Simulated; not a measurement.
**AlSbO4: short molecular dynamics**

This session takes AlSbO4 and sets out to run short molecular dynamics at set temperatures.

Method: DFT PBE, scalar-relativistic, plane waves, PAW.

**1. Starting point**

It takes space group Cmmm (No. 65, orthorhombic). Conventional cell: a = 6.286 Å, b = 6.440 Å, c = 3.015 Å, α = 90.00°, β = 90.00°, γ = 90.00°. Around Al (site symmetry mmm) lie 6 O at 1.92 Å. Sb (site symmetry mmm) is surrounded by 6 O at 1.95 to 1.99 Å. O (site symmetry 2mm) is surrounded by 2 Al at 1.92 Å and 1 Sb at 1.95 Å. O (site symmetry m2m) is surrounded by 1 Al at 1.92 Å and 2 Sb at 1.99 Å.

As a file:

```xyz
18
Lattice="-3.1430 -3.2199 3.0145 -3.1430 3.2199 3.0145 -6.2860 0.0000 -3.0145" Properties=species:S:1:pos:R:3 pbc="T T T"
Al   -3.1430    0.0000    1.5073
Al   -9.4290    0.0000    1.5073
Al   -9.4290    0.0000    4.5218
Sb   -6.2860    0.0000    0.0000
Sb   -6.2860    0.0000    3.0145
Sb    0.0000    0.0000    0.0000
O    -1.9535    0.0000    0.0000
O    -8.2395    0.0000    0.0000
O    -8.2395    0.0000    3.0145
O    -3.1430   -1.9193    1.5073
O    -9.4290   -1.9193    1.5073
O    -6.2860    1.3005    1.5073
O    -3.1430    1.9193    1.5073
O    -9.4290    1.9193    1.5073
O    -6.2860   -1.3005    1.5073
O    -4.3324    0.0000    0.0000
O    -4.3324    0.0000    3.0145
O   -10.6184    0.0000    3.0145
```

It goes back to an entry of the Materials Project, which need not be the stable form.

No relaxation comes first: the listed cell is the starting point.

**2. The perfect supercell on the trajectory's mesh**

input.yaml

```yaml
crystal:
  lattice:
    - [-3.1429869705, -3.2198548657, 3.01452656]
    - [-3.1429869705, 3.2198548657, 3.01452656]
    - [-6.285973941, 0.0, -3.01452656]
  atoms:
    - { symbol: Al, position: [0.3333333333, 0.3333333333, 0.1666666667] }
    - { symbol: Al, position: [0.6666666667, 0.6666666667, 0.8333333333] }
    - { symbol: Al, position: [1.0, 1.0, 0.5] }
    - { symbol: Sb, position: [0.3333333333, 0.3333333333, 0.6666666667] }
    - { symbol: Sb, position: [0.6666666667, 0.6666666667, 0.3333333333] }
    - { symbol: Sb, position: [0.0, 0.0, 0.0] }
    - { symbol: O, position: [0.1035919133, 0.1035919133, 0.2071838267] }
    - { symbol: O, position: [0.4369252467, 0.4369252467, 0.8738504933] }
    - { symbol: O, position: [0.77025858, 0.77025858, 0.54051716] }
    - { symbol: O, position: [0.6313815433, 0.0352851233, 0.1666666667] }
    - { symbol: O, position: [0.9647148767, 0.3686184567, 0.8333333333] }
    - { symbol: O, position: [0.29804821, 0.70195179, 0.5] }
    - { symbol: O, position: [0.0352851233, 0.6313815433, 0.1666666667] }
    - { symbol: O, position: [0.3686184567, 0.9647148767, 0.8333333333] }
    - { symbol: O, position: [0.70195179, 0.29804821, 0.5] }
    - { symbol: O, position: [0.22974142, 0.22974142, 0.45948284] }
    - { symbol: O, position: [0.5630747533, 0.5630747533, 0.1261495067] }
    - { symbol: O, position: [0.8964080867, 0.8964080867, 0.7928161733] }
  symmetry: { detect: false }
basis:
  ecutwfc: 420
kpoints:
  mp_grid: { grid: [2, 2, 2], shift: [0.5, 0.5, 0.5] }
hamiltonian:
  xc: pbe
scf:
  occupations: { method: gaussian, width: 0.1 }
output:
  forces: true
  stress: true
  eigenvalues: true
```

Run with:

```console
> dft run input.yaml --threads 4 --pin off --max-ram 5120MiB --backend cpu --events-out ev --progress --plain --runs-dir out
```

The log of the run:

```text
Warning: RAYON_NUM_THREADS=4 ignored (pool sized by the plan → 4); use --threads N
Engine: dft, x86_64-unknown-linux-gnu
Pseudopotentials: kind: paw
Pseudopotential: Al, paw, valence charge 3, recommended cutoff 420 eV (normal), Al.paw
Pseudopotential: Sb, paw, valence charge 15, recommended cutoff 420 eV (normal), Sb.paw
Pseudopotential: O, paw, valence charge 6, recommended cutoff 420 eV (normal), O.paw
Functional definition: PBE
  parameter kappa = 0.804
  parameter beta = 0.06672455060314922
  exchange = pbe_x(kappa = kappa, mu = beta*pi^2/3)
  correlation = pbe_c(beta = beta)
Crystal: 18 atoms, lattice volume = 183.041 Å³
Basis set: ecut = 420 eV, 3589 PW (Γ), exchange–correlation on 80×80×96 points (8 copies of the dense FFT grid, shifted against one another)
Bands: 81, of which v1, the nominal top of the filled ones, is band 63 counted from 1 (62 counted from 0)
Symmetry: 1 space group operations
k-points: 4 of 8 (time reversal used)
Non-local potential: Al, projectors of the file, l = 0: 2, l = 1: 2, l = 2: 1
Non-local potential: Sb, projectors of the file, l = 0: 2, l = 1: 2, l = 2: 2, l = 3: 2
Non-local potential: O, projectors of the file, l = 0: 2, l = 1: 2, l = 2: 1
PAW form: soft (Blöchl's): semilocal exchange-correlation on the pseudo side does not see the compensation charge
PAW one-centre angular grid: Al, 110 points (default); XC on 64 Gauss nodes
PAW one-centre angular grid: Sb, 590 points (default); XC on 64 Gauss nodes
PAW one-centre angular grid: O, 110 points (default); XC on 64 Gauss nodes
Initial density: superposition of atomic densities (neutral atoms: chi_scale 0, normalization atom), corrected by the library's trained network
Initial wavefunctions: pseudopotential atomic-orbital guess
Functional: x = pbe(κ = 0.804, μ = 0.2195149727645171), c = pbe(β = 0.06672455060314922)
SCF iter   1: F=—  HF=-27881.907600 eV  |F-HF|=—  |Δ(HF+E_count)|=         —  Δρ=2.79e-3  dr2=1.89e-2  ethr=1.77e-3  ⟨swp⟩=6.5  Hψ=1408  notcnv=0  defer=23
preconditioner: auto → Resta (q_TF=auto, 2.564 Å⁻¹)  ε∞=3.1  [insulator: Δε(μ)=3.786 eV  Ē_g=21.085 eV  σ=0.100 eV  W_gap=1.00  n_scr=54 (ndim 8)  ℏωp=30.8 eV  f_vac=0.000  D(μ)=0.00/eV (n_scr^D=0)  ε∞_Penn≈3.1]
SCF iter   2: F=—  HF=-27881.904968 eV  |F-HF|=—  |Δ(HF+E_count)|=   2.63e-3  Δρ=1.24e-3  dr2=4.31e-3  ethr=1.50e-5  ⟨swp⟩=2.8  Hψ=642  notcnv=0  defer=26
SCF iter   3: F=—  HF=-27881.904823 eV  |F-HF|=—  |Δ(HF+E_count)|=   1.45e-4  Δρ=3.26e-4  dr2=1.50e-4  ethr=3.42e-6  ⟨swp⟩=2.0  Hψ=414  notcnv=0  defer=1
automatic band count: iteration 3 solves 73 bands in place of 81: the levels show a gap, and the empty bands left out lie too high to hold charge; the band table lists the bands solved (type scf.n_extra_bands for more)
SCF iter   4: F=—  HF=-27881.904809 eV  |F-HF|=—  |Δ(HF+E_count)|=   1.44e-5  Δρ=9.37e-5  dr2=1.61e-5  ethr=1.19e-7  ⟨swp⟩=2.0  Hψ=525  notcnv=0  defer=1
SCF iter   5: F=—  HF=-27881.905314 eV  |F-HF|=—  |Δ(HF+E_count)|=   5.05e-4  Δρ=2.21e-5  dr2=5.95e-7  ethr=1.28e-8  ⟨swp⟩=2.0  Hψ=448  notcnv=0  defer=1
SCF iter   6: F=-27881.905314 eV  HF=-27881.905314 eV  |F-HF|=2.17e-8  |Δ(HF+E_count)|=   5.05e-7  Δρ=6.20e-6  dr2=5.07e-8  ethr=7.94e-11  ⟨swp⟩=10.5  Hψ=1372  notcnv=0
SCF 1 converged in 6 iterations: F = -27881.905314 eV  dr2 = 5.07e-8
SCF converged after 6 iterations
Free energy (F): -27881.905314 eV
Harris-Foulkes:  -27881.905314 eV  (|F-HF|=2.17e-8)
Internal energy: -27881.905314 eV  (E = F + TS)
E sigma→0 (E₀):  -27881.905314 eV
Fermi energy:    10.923092 eV
--- Per-component energies (eV) ---
  E_band       = -379.529094
  E_kinetic    = 2840.486263
  E_local      = -8812.484323  (includes V_loc(G=0)·N_el)
  E_nonlocal   = 1720.561339
  E_hartree    = 3684.792094
  E_xc         = -1427.864785
  E_vxc        = -1518.051754  (∫ρ·V_xc dr)
  E_paw        = -17060.658789  (= ΣΔE_a)
  E_vpaw       = -1979.660662  (= ΣTr[D̂ρ^β])
  E_aug_tail   = 0.029958  (compensation charges beyond the density's cutoff)
  E_ewald      = -8826.767071
  E_smearing   = -0.000000  (= −TS)
  E_closure    = -0.000000  (closes the sum)
  Σ components = -27881.905314   (vs F -27881.905314, Δ=0.00e0)
--- Forces (eV/Å), atoms counted from 1 ---
  atom   1  Al    -0.00000110     0.00000057     0.00000039
  atom   2  Al    -0.00000323     0.00000041    -0.00000282
  atom   3  Al    -0.00000153     0.00000012     0.00000247
  atom   4  Sb    -0.00000693     0.00000009    -0.00000083
  atom   5  Sb     0.00000168     0.00000120     0.00000224
  atom   6  Sb    -0.00000080     0.00000240    -0.00000212
  atom   7  O     -0.22858965    -0.00000009     0.00259681
  atom   8  O     -0.22858890    -0.00000015     0.00259751
  atom   9  O     -0.22859522     0.00000001     0.00259931
  atom  10  O      0.00000024     0.36121173     0.00000120
  atom  11  O      0.00000039     0.36121101    -0.00000125
  atom  12  O      0.00000051     0.36121674    -0.00000051
  atom  13  O      0.00000027    -0.36121133     0.00000200
  atom  14  O      0.00000023    -0.36121134    -0.00000061
  atom  15  O      0.00000059    -0.36121630    -0.00000019
  atom  16  O      0.22859198     0.00000003    -0.00259945
  atom  17  O      0.22859001    -0.00000012    -0.00259726
  atom  18  O      0.22858954     0.00000012    -0.00259683
  max |Σ_I F_I| component: 1.19e-5 eV/Å
--- Stress (GPa, compression-positive) ---
        8.111652      -0.000000       0.065452
       -0.000000       8.663603      -0.000001
        0.065452      -0.000001      10.091993
  P = ⅓ Tr σ = 8.9557 GPa (89.557 kbar)
--- Band table (eV) ---
  k-point 0: bands = ["-19.8204", "-19.7631", "-19.7076", "-19.6436", "-19.5877", "-19.5679", "-19.5466", "-19.5218", "-19.4441", "-19.4410", "-19.4085", "-19.3867", "-19.3787", "-19.3765", "-19.3746", "-10.7772", "-9.8195", "-9.5685", "-8.7561", "-8.4075", "-8.3963", "-8.2914", "-8.2424", "-7.8531", "-7.7516", "-7.5301", "-7.0631", "0.3589", "0.5280", "0.6096", "2.3879", "2.5509", "3.3016", "3.4522", "3.6675", "4.1014", "4.6331", "4.6983", "4.7068", "4.7298", "5.5597", "5.5612", "5.8895", "6.0281", "6.0628", "6.1109", "6.4943", "6.6752", "6.7299", "6.8640", "7.0489", "7.2193", "7.4036", "7.8202", "7.8264", "7.9313", "7.9845", "8.1248", "8.2203", "8.3058", "8.5471", "8.6627", "9.0363", "12.8099", "13.6115", "14.7573", "15.7990", "16.9610", "17.2949", "17.5376", "17.6948", "17.9207", "18.4697"]
  k-point 1: bands = ["-19.8215", "-19.7637", "-19.7060", "-19.6415", "-19.5880", "-19.5699", "-19.5491", "-19.5195", "-19.4432", "-19.4414", "-19.4078", "-19.3847", "-19.3825", "-19.3748", "-19.3747", "-10.4711", "-10.3634", "-9.4036", "-8.8520", "-8.7349", "-8.2732", "-8.2329", "-7.8262", "-7.6827", "-7.6428", "-7.5811", "-7.3408", "-0.0712", "0.0629", "1.6309", "1.8620", "2.8008", "2.8784", "3.5736", "4.0957", "4.4835", "4.7530", "4.8291", "4.9215", "5.1278", "5.2380", "5.4795", "5.6794", "6.0220", "6.0491", "6.1153", "6.1976", "6.2232", "6.4246", "6.8721", "6.9949", "7.2962", "7.5206", "7.6791", "7.7883", "8.0188", "8.1416", "8.1824", "8.4068", "8.4477", "8.5153", "8.5657", "8.8056", "13.4678", "13.5311", "14.1915", "16.3767", "16.6933", "17.2113", "17.4770", "17.5664", "17.9431", "18.6930"]
  k-point 2: bands = ["-19.8211", "-19.7636", "-19.7069", "-19.6418", "-19.5879", "-19.5692", "-19.5480", "-19.5205", "-19.4436", "-19.4412", "-19.4081", "-19.3857", "-19.3806", "-19.3756", "-19.3747", "-10.5670", "-10.0288", "-9.4512", "-9.0871", "-8.9257", "-8.2914", "-8.0463", "-7.9556", "-7.7830", "-7.5954", "-7.4635", "-7.2429", "-0.1793", "0.8669", "1.0713", "2.6602", "2.9077", "3.0950", "3.2581", "3.6082", "3.9013", "3.9623", "4.4796", "4.7460", "5.1086", "5.1308", "5.1617", "5.7764", "5.9162", "6.3440", "6.6958", "6.7077", "6.8700", "7.0173", "7.0889", "7.3499", "7.3731", "7.4166", "7.5541", "7.7175", "7.7808", "7.7820", "7.9872", "8.3027", "8.3622", "8.3775", "8.5014", "8.8548", "12.9261", "14.1259", "14.2792", "15.6902", "17.1591", "17.5281", "17.5880", "18.1708", "18.2035", "18.2733"]
  k-point 3: bands = ["-19.8211", "-19.7636", "-19.7069", "-19.6418", "-19.5879", "-19.5692", "-19.5480", "-19.5205", "-19.4436", "-19.4412", "-19.4081", "-19.3857", "-19.3806", "-19.3756", "-19.3747", "-10.5670", "-10.0288", "-9.4512", "-9.0871", "-8.9257", "-8.2914", "-8.0463", "-7.9556", "-7.7830", "-7.5954", "-7.4635", "-7.2429", "-0.1793", "0.8669", "1.0713", "2.6602", "2.9077", "3.0950", "3.2581", "3.6082", "3.9013", "3.9623", "4.4796", "4.7460", "5.1086", "5.1308", "5.1617", "5.7764", "5.9162", "6.3440", "6.6958", "6.7077", "6.8700", "7.0173", "7.0889", "7.3499", "7.3731", "7.4166", "7.5541", "7.7175", "7.7808", "7.7820", "7.9872", "8.3027", "8.3622", "8.3775", "8.5014", "8.8548", "12.9261", "14.1259", "14.2792", "15.6902", "17.1591", "17.5281", "17.5880", "18.1708", "18.2035", "18.2733"]
```

Run time: 2 s. Hardware: 4 threads of Intel Xeon Platinum 8375C at 2.90GHz (Ice Lake), shared host; peak memory 0.59 GiB.

**3. Molecular dynamics, 2600 K**

59 steps of 2 fs with a Nosé–Hoover thermostat, velocities drawn for 2600 K, at 1.10 times the reference volume.

input.yaml: that of step 2 with these lines changed.

```diff
@@ -2,5 +2,5 @@
   lattice:
-    - [-3.1429869705, -3.2198548657, 3.01452656]
-    - [-3.1429869705, 3.2198548657, 3.01452656]
-    - [-6.285973941, 0.0, -3.01452656]
+    - [-3.2444429528, -3.3237921525, 3.1118358254]
+    - [-3.2444429528, 3.3237921525, 3.1118358254]
+    - [-6.4888859056, 0.0, -3.1118358254]
   atoms:
@@ -24,3 +24,2 @@
     - { symbol: O, position: [0.8964080867, 0.8964080867, 0.7928161733] }
-  symmetry: { detect: false }
 basis:
@@ -32,3 +31,5 @@
 scf:
-  occupations: { method: gaussian, width: 0.1 }
+  occupations: { method: fermi_dirac, width: 0.2241 }
+  lower_state_search: "off"
+  convergence: { dr2_threshold: 1.0e-07 }
 output:
@@ -36,2 +37,8 @@
   stress: true
-  eigenvalues: true
+md:
+  timestep: 2.0
+  n_steps: 59
+  ensemble: nvt_nose_hoover
+  temperature: 2600.0
+  initial_velocities: maxwell_boltzmann
+  seed: 32753
```

Run with:

```console
> dft run input.yaml --threads 4 --pin off --max-ram 5120MiB --backend cpu --events-out ev --progress --plain --runs-dir out
```

The log of the run:

```text
Warning: md: disabling space-group detection — thermal motion breaks the input geometry's symmetry, so no spatial operation reduces the k-mesh or symmetrises the density; time reversal is kept, so that k and −k are solved as one point where they differ and the mesh holds both, and exact exchange and, on two spinor components, a DFT+U term hold to it where the run has them: on two components no moment then forms, and a state that bears one, which a typed moment (crystal.atoms[].spin; refused beside efield: under a hybrid functional) reaches, can lie lower, under hf by electronvolts; crystal.symmetry.detect: false (a key that needs symmetry detection or time reversal refuses this as the deck is read) with time_reversal: false beside it drops time reversal too
Warning: output.stress: scf.convergence.dr2_threshold = 1e-7 eV (the SCF's general default) is looser than the 1.8e-9 eV advised for a printed stress (1e-10 eV for each atom of the cell: 18). What an SCF threshold leaves in a stress goes as its square root, and in the free energy as the threshold itself, and one threshold admits the most on a small cell: of the crystals measured, under no hybrid functional and no lock of the moments, on runs that ended without the residual-converged pass, on stresses that held no estimate of that error, the worst erred by over 100 MPa in a component at 1e-7 eV an atom and by under 5 at 1e-10. Set scf.convergence.dr2_threshold to 1.8e-9 eV or tighter. The threshold is an SCF's pass mark: one that does not reach it within its budget of iterations ends unconverged, or closes short of it on a stop that the run arms, and scf.convergence.dr2_threshold's page says what that costs each kind of run
Warning: RAYON_NUM_THREADS=4 ignored (pool sized by the plan → 4); use --threads N
band count auto-derived: 84 (N_el = 126.0; filled up to band 63; 81 by the electrons, moments and atoms)
[... 10 set-up lines as earlier in the session ...]
Crystal: 18 atoms, lattice volume = 201.345 Å³
Basis set: ecut = 420 eV, 3931 PW (Γ), exchange–correlation on 80×80×100 points (8 copies of the dense FFT grid, shifted against one another)
Bands: 84, of which v1, the nominal top of the filled ones, is band 63 counted from 1 (62 counted from 0)
[... 1 set-up line as earlier in the session ...]
k-points: 4 of 8 (time reversal used)
[... 10 set-up lines as earlier in the session ...]
SCF iter   1: F=—  HF=-27881.722628 eV  |F-HF|=—  |Δ(HF+E_count)|=         —  Δρ=2.33e-3  dr2=8.77e-3  ethr=1.77e-3  ⟨swp⟩=7.2  Hψ=1546  notcnv=0  defer=5
preconditioner: auto → Resta (q_TF=auto, 2.523 Å⁻¹)  ε∞=3.0  [insulator: Δε(μ)=2.754 eV  Ē_g=20.599 eV  σ=0.224 eV  W_gap=1.00  n_scr=54 (ndim 8)  ℏωp=29.4 eV  f_vac=0.000  D(μ)=0.03/eV (n_scr^D=0)  ε∞_Penn≈3.0]
SCF iter   2: F=—  HF=-27881.721279 eV  |F-HF|=—  |Δ(HF+E_count)|=   1.35e-3  Δρ=1.11e-3  dr2=2.26e-3  ethr=6.96e-6  ⟨swp⟩=2.0  Hψ=570  notcnv=0  defer=5
SCF iter   3: F=—  HF=-27881.721833 eV  |F-HF|=—  |Δ(HF+E_count)|=   5.53e-4  Δρ=3.24e-4  dr2=1.30e-4  ethr=1.80e-6  ⟨swp⟩=2.0  Hψ=565  notcnv=0  defer=5
SCF iter   4: F=—  HF=-27881.721806 eV  |F-HF|=—  |Δ(HF+E_count)|=   2.62e-5  Δρ=1.30e-4  dr2=2.32e-5  ethr=1.03e-7  ⟨swp⟩=2.0  Hψ=433  notcnv=0  defer=5
SCF iter   5: F=—  HF=-27881.721891 eV  |F-HF|=—  |Δ(HF+E_count)|=   8.43e-5  Δρ=3.03e-5  dr2=1.16e-6  ethr=1.84e-8  ⟨swp⟩=2.0  Hψ=559  notcnv=0  defer=5
SCF iter   6: F=—  HF=-27881.721891 eV  |F-HF|=—  |Δ(HF+E_count)|=   9.50e-8  Δρ=8.96e-6  dr2=1.16e-7  ethr=9.18e-10  ⟨swp⟩=2.0  Hψ=524  notcnv=0  defer=5
SCF iter   7: F=-27881.721891 eV  HF=-27881.721891 eV  |F-HF|=2.18e-9  |Δ(HF+E_count)|=   1.43e-8  Δρ=1.77e-6  dr2=4.34e-9  ethr=7.94e-11  ⟨swp⟩=4.0  Hψ=1032  notcnv=0
SCF 1 converged in 7 iterations: F = -27881.721891 eV  dr2 = 4.34e-9
md step     0: t =     0.00 fs  T =  2600.0 K  F+E_penalty+E_count = -27881.72189051 eV  E_kin = 5.713292 eV  conserved = -27876.00859856 eV  P_inst = -7.1786 GPa  (7 SCF iters)
Initial density: handed on by an earlier stage of this run
Initial wavefunctions: those handed on with the density
iter 1 solved again at ethr=4.58e-5 eV; its pass at ethr=3.10e-3 eV (dr2=5.77e-2 eV) is discarded
SCF iter   1: F=—  HF=-27881.619898 eV  |F-HF|=—  |Δ(HF+E_count)|=         —  Δρ=7.89e-3  dr2=6.18e-2  ethr=4.58e-5  ⟨swp⟩=2.5  Hψ=1549  notcnv=0
preconditioner: auto → Resta (q_TF=auto, 2.523 Å⁻¹)  ε∞=3.0  [insulator: Δε(μ)=2.791 eV  Ē_g=20.647 eV  σ=0.224 eV  W_gap=1.00  n_scr=54 (ndim 8)  ℏωp=29.4 eV  f_vac=0.001  D(μ)=0.03/eV (n_scr^D=0)  ε∞_Penn≈3.0]
SCF iter   2: F=—  HF=-27881.608351 eV  |F-HF|=—  |Δ(HF+E_count)|=   1.15e-2  Δρ=3.85e-3  dr2=1.51e-2  ethr=4.58e-5  ⟨swp⟩=2.0  Hψ=588  notcnv=0
SCF iter   3: F=—  HF=-27881.605938 eV  |F-HF|=—  |Δ(HF+E_count)|=   2.41e-3  Δρ=4.61e-4  dr2=3.66e-4  ethr=1.20e-5  ⟨swp⟩=2.2  Hψ=475  notcnv=0
SCF iter   4: F=—  HF=-27881.605947 eV  |F-HF|=—  |Δ(HF+E_count)|=   8.93e-6  Δρ=1.02e-4  dr2=2.16e-5  ethr=2.90e-7  ⟨swp⟩=2.0  Hψ=508  notcnv=0
SCF iter   5: F=—  HF=-27881.605993 eV  |F-HF|=—  |Δ(HF+E_count)|=   4.59e-5  Δρ=2.44e-5  dr2=1.20e-6  ethr=1.71e-8  ⟨swp⟩=2.0  Hψ=587  notcnv=0
SCF iter   6: F=-27881.605994 eV  HF=-27881.605994 eV  |F-HF|=1.70e-8  |Δ(HF+E_count)|=   2.81e-7  Δρ=6.67e-6  dr2=6.66e-8  ethr=7.94e-11  ⟨swp⟩=5.0  Hψ=1058  notcnv=0
SCF 2 converged in 6 iterations: F = -27881.605994 eV  dr2 = 6.66e-8
md step     1: t =     2.00 fs  T =  2547.6 K  F+E_penalty+E_count = -27881.60599353 eV  E_kin = 5.598133 eV  conserved = -27876.00787206 eV  P_inst = -6.6023 GPa  (6 SCF iters)
iter 1 solved again at ethr=4.37e-5 eV; its pass at ethr=3.10e-3 eV (dr2=5.50e-2 eV) is discarded
SCF iter   1: F=—  HF=-27881.248164 eV  |F-HF|=—  |Δ(HF+E_count)|=         —  Δρ=7.67e-3  dr2=5.90e-2  ethr=4.37e-5  ⟨swp⟩=2.5  Hψ=1576  notcnv=0
preconditioner: auto → Resta (q_TF=auto, 2.523 Å⁻¹)  ε∞=3.0  [insulator: Δε(μ)=2.783 eV  Ē_g=20.657 eV  σ=0.224 eV  W_gap=1.00  n_scr=54 (ndim 8)  ℏωp=29.4 eV  f_vac=0.002  D(μ)=0.03/eV (n_scr^D=0)  ε∞_Penn≈3.0]
SCF iter   2: F=—  HF=-27881.237131 eV  |F-HF|=—  |Δ(HF+E_count)|=   1.10e-2  Δρ=3.74e-3  dr2=1.43e-2  ethr=4.37e-5  ⟨swp⟩=2.0  Hψ=588  notcnv=0
SCF iter   3: F=—  HF=-27881.234844 eV  |F-HF|=—  |Δ(HF+E_count)|=   2.29e-3  Δρ=4.55e-4  dr2=3.54e-4  ethr=1.14e-5  ⟨swp⟩=2.5  Hψ=513  notcnv=0
SCF iter   4: F=—  HF=-27881.234829 eV  |F-HF|=—  |Δ(HF+E_count)|=   1.51e-5  Δρ=9.93e-5  dr2=2.08e-5  ethr=2.81e-7  ⟨swp⟩=2.0  Hψ=536  notcnv=0
SCF iter   5: F=—  HF=-27881.234766 eV  |F-HF|=—  |Δ(HF+E_count)|=   6.32e-5  Δρ=2.41e-5  dr2=1.14e-6  ethr=1.65e-8  ⟨swp⟩=2.0  Hψ=586  notcnv=0
SCF iter   6: F=-27881.234766 eV  HF=-27881.234766 eV  |F-HF|=1.59e-8  |Δ(HF+E_count)|=   2.77e-7  Δρ=6.55e-6  dr2=6.52e-8  ethr=7.94e-11  ⟨swp⟩=4.5  Hψ=1050  notcnv=0
SCF 3 converged in 6 iterations: F = -27881.234766 eV  dr2 = 6.52e-8
md step     2: t =     4.00 fs  T =  2380.0 K  F+E_penalty+E_count = -27881.23476612 eV  E_kin = 5.229961 eV  conserved = -27876.00493633 eV  P_inst = -5.6975 GPa  (6 SCF iters)
[... from here on, the SCF cycles and remarks between the steps are left out ...]
md step     3: t =     6.00 fs  T =  2120.6 K  F+E_penalty+E_count = -27880.65877201 eV  E_kin = 4.659803 eV  conserved = -27875.99955720 eV  P_inst = -4.5779 GPa  (6 SCF iters)
md step     4: t =     8.00 fs  T =  1809.7 K  F+E_penalty+E_count = -27879.96720291 eV  E_kin = 3.976623 eV  conserved = -27875.99220271 eV  P_inst = -3.4098 GPa  (6 SCF iters)
md step     5: t =    10.00 fs  T =  1500.3 K  F+E_penalty+E_count = -27879.27804959 eV  E_kin = 3.296804 eV  conserved = -27875.98461584 eV  P_inst = -2.3921 GPa  (5 SCF iters)
md step     6: t =    12.00 fs  T =  1245.3 K  F+E_penalty+E_count = -27878.71006500 eV  E_kin = 2.736432 eV  conserved = -27875.97946483 eV  P_inst = -1.7112 GPa  (4 SCF iters)
md step     7: t =    14.00 fs  T =  1080.0 K  F+E_penalty+E_count = -27878.34290170 eV  E_kin = 2.373185 eV  conserved = -27875.97869727 eV  P_inst = -1.4819 GPa  (3 SCF iters)
md step     8: t =    16.00 fs  T =  1010.2 K  F+E_penalty+E_count = -27878.18886737 eV  E_kin = 2.219774 eV  conserved = -27875.98198952 eV  P_inst = -1.7075 GPa  (4 SCF iters)
md step     9: t =    18.00 fs  T =  1013.9 K  F+E_penalty+E_count = -27878.19734893 eV  E_kin = 2.228007 eV  conserved = -27875.98713370 eV  P_inst = -2.2865 GPa  (5 SCF iters)
md step    10: t =    20.00 fs  T =  1055.2 K  F+E_penalty+E_count = -27878.28671121 eV  E_kin = 2.318798 eV  conserved = -27875.99184100 eV  P_inst = -3.0610 GPa  (8 SCF iters)
```

[end of part 1 of 2]
